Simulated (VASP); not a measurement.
# ScCd under changes of volume

One of the cells (22.362 Å³/atom); the others are scaled copies at fixed shape and fractional positions:

```
Cd Sc
1.0
     3.54961    0.00000    0.00000
     0.00000    3.54961    0.00000
     0.00000    0.00000    3.54961
Cd Sc
1 1
Direct
  0.00000 0.00000 0.00000
  0.50000 0.50000 0.50000
```

The cell comes from a database or a generator and needn't be the stable form of this composition.

```yaml
Program: VASP 6.6.1
Functional: PBE
Potentials_or_basis: VASP PAW PBE potentials, release 64 (Cd, Sc_sv)
Cutoff: 520 eV
k_mesh: 8 × 8 × 8
Occupations: fermi-dirac, width 0.05 eV
Spin: no spin polarisation
```

```csv
volume (Å³/atom),energy over the lowest point (meV/atom),pressure (GPa)
20.608,?,?
21.047,15.93,4.3
21.485,6.36,2.6
22.362,0.00,-0.3
22.801,2.33,-1.5
23.239,7.84,-2.6
```

Problem. What does the run at 20.608 Å³/atom give?

Solution. Energy over the lowest point 30.42 meV/atom; pressure 6.2 GPa.

Worked out: A Birch-Murnaghan fit of order 3 (a polynomial in V^(-2/3)) to the other rows has its minimum at 22.29 Å³/atom with B0 = V·E''(V) = 67 GPa and B' = 4.6. It gives 30.46 meV/atom at 20.608 Å³/atom, against the run's 30.42, and -dE/dV = 6.3 GPa, against 6.2.

Energies are extrapolated to zero smearing.

Cost: 6 timed runs behind this (PBE equation of state; inputs of 2 atoms) took 31 to 45 s of wall time each (median 39 s), on one MPI rank of Intel Xeon Platinum 8375C (Ice Lake). Launch command: `mpirun -np 1 vasp_std > vasp.out`. The hosts were shared with other jobs.
